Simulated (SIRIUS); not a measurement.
# Ge2Mo in SIRIUS: convergence with density tol

Input of the first run (density tol 0.01); the others differ in this setting and in those tied to it:

File sirius.json:

```json
{
  "control": {
    "processing_unit": "cpu",
    "verbosity": 2,
    "num_bands_to_print": 31,
    "print_forces": true,
    "print_stress": true
  },
  "parameters": {
    "electronic_structure_method": "pseudopotential",
    "xc_functionals": ["XC_GGA_X_PBE_SOL", "XC_GGA_C_PBE_SOL"],
    "gk_cutoff": 9.0,
    "pw_cutoff": 18.0,
    "ngridk": [5, 5, 5],
    "shiftk": [0, 0, 0],
    "smearing": "fermi_dirac",
    "smearing_width": 0.0018374661,
    "num_bands": 31,
    "num_mag_dims": 0,
    "num_dft_iter": 100,
    "energy_tol": 0.01,
    "density_tol": 0.01
  },
  "iterative_solver": {
    "type": "davidson",
    "min_tolerance": 1e-10
  },
  "mixer": {
    "type": "anderson",
    "beta": 0.7,
    "max_history": 8
  },
  "settings": {
    "tol_ne": 1e-10
  },
  "unit_cell": {
    "lattice_vectors": [
      [-3.137127658176, 3.137127658176, 7.735007441487],
      [3.137127658176, -3.137127658176, 7.735007441487],
      [3.137127658176, 3.137127658176, -7.735007441487]
    ],
    "atom_coordinate_units": "lattice",
    "atom_types": ["Mo", "Ge"],
    "atom_files": {
      "Ge": "Ge.json",
      "Mo": "Mo.json"
    },
    "atoms": {
      "Mo": [
        [0.0, 0.0, 0.0]
      ],
      "Ge": [
        [0.33832571, 0.33832571, 0.0],
        [0.66167429, 0.66167429, 0.0]
      ]
    }
  }
}
```

Potentials or basis: PseudoDojo 0.4.1 PBEsol standard (scalar relativistic).

Run with:

```sh
$ upf_to_json Ge.upf
$ upf_to_json Mo.upf
$ OMP_NUM_THREADS=1 sirius.scf --input=sirius.json --output=out.json --task=0
```

The cell comes from a database or a generator and needn't be the stable form of this composition.

Hardware: 1 thread of AMD EPYC 7R43 64-Core Processor (Zen 3), with other jobs on the host.

```csv
density tol,"energy less the tightest run, at zero smearing (meV/atom)",pressure (GPa),largest force (eV/Å),SCF cycles,CPU time (s),peak memory (GiB)
0.01,0.10,-2.32,0.640,5,26,0.31
0.001,0.02,-2.09,0.046,6,33,0.31
0.0001,0.00,-2.11,0.081,8,42,0.32
1e-05,0.00,-2.13,0.072,10,51,0.31
1e-06,0.00,-2.13,0.070,13,67,0.32
1e-07,0.00,-2.13,0.070,15,55,0.3
```

Against the tightest run, the energy stays within 1 meV/atom from 0.01 on; the pressure stays within 0.1 GPa from 0.001 on; the largest force stays within 0.005 eV/Å from 1e-05 on. The tightest run that finished is the yardstick and may itself not be fully converged.

Caveat, for the tightest run too: the k mesh is coarse (spacing up to 0.54 Å⁻¹), so the values aren't converged.
